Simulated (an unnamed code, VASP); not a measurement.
Two plane-wave programs on HCl

```
Cl H
1.0
     0.00000    2.65705    2.83584
     2.49812    0.00000    2.83584
     2.49812    2.65705    0.00000
Cl H
1 1
Direct
  0.50000 0.50000 0.50000
  0.00000 0.00000 0.00000
```

Change from the starting cell: volume scaled by 0.98.

Alike in both runs: task single point; functional PBE; k mesh 9 × 9 × 9; occupations fermi-dirac, width 0.05 eV; no spin polarisation.

|  | VASP | unnamed code |
| --- | --- | --- |
| version | VASP 6.6.1 | unnamed code |
| potentials or method | VASP PAW PBE potentials, release 64 (Cl, H) | unnamed-code PAW |
| plane-wave cutoff (eV) | 520 | 420 |
| valence electrons in the cell | 8 | 8 |

```tsv
	VASP	unnamed code	unnamed code less VASP
gap on the k mesh at the Fermi level (eV)	none	none	-
pressure (GPa)	-9.3	-9.2	+0.07
largest component of the traceless stress (GPa)	5.45	5.43	-0.019
```

A gap of «none» marks a metal or a gap that the smearing closes. The functional is the same, so the differences come from potentials, cutoffs and numerics.

Cost of the runs:

|  | VASP | unnamed code |
| --- | --- | --- |
| wall time | not given | 1.8 s |
| run on | 1 core | 2 threads |
| processor | Intel Xeon Platinum 8488C (Sapphire Rapids) | Arm Neoverse V1 |
| launch command | `mpirun -np 1 vasp_std > vasp.out` | `dft run input.yaml --threads 2 --pin off --max-ram 5120MiB --backend cpu --events-out ev --progress --plain --runs-dir out` |

Each time is that of a single run on a shared host, so it is rough. A time includes anything else that the run computed. The unnamed code was a development build.
